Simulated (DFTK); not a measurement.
CsI:

```xyz
2
Lattice="0.0000 3.9051 3.9051 3.9051 0.0000 3.9051 3.9051 3.9051 0.0000" Properties=species:S:1:pos:R:3 pbc="T T T"
Cs    0.0000    0.0000    0.0000
I     3.9051    3.9051    3.9051
```

The cell comes from a database or a generator and needn't be the stable form of this composition.

- Program: DFTK 0.8.2
- Task: single point
- Functional: PBE
- Potentials or basis: dojo.nc.sr.pbe.v0_4_1.standard.upf (PBE)
- Cutoff: 952 eV
- k mesh: 6 × 6 × 6
- Occupations: fermi-dirac, width 0.05 eV
- Spin: no spin polarisation

On this cell: pressure 0.1 GPa; largest force zero by symmetry; band gap on the k mesh 3.90 eV, direct.

The same run follows on a disturbed copy (atoms moved at random, drawn with an rms of 0.05 Å):

```
Cs I
1.0
     0.00000    3.90508    3.90508
     3.90508    0.00000    3.90508
     3.90508    3.90508    0.00000
Cs I
1 1
Direct
  0.00110 0.00043 0.98886
  0.51147 0.49353 0.49379
```

Problem. What changes?

Solution. The energy moves by +0.7 meV/atom; pressure 0.1 GPa; largest force 0.047 eV/Å; band gap on the k mesh 3.90 eV, direct.

Forces on the atoms (eV/Å):
```
Cs  -0.006  0.046  0.010
I    0.006 -0.046 -0.010
```

Caveats: spin-orbit coupling is left out, which moves the levels of the heavy elements.

Of two timed runs behind this (PBE single point; inputs of 2 atoms), the shorter took 2.4 min of wall time and the longer 23 min, on one thread of Intel Xeon 6975P-C (Granite Rapids). Launch command: `julia --threads=1 run.jl`. The hosts were shared, so the times are rough.
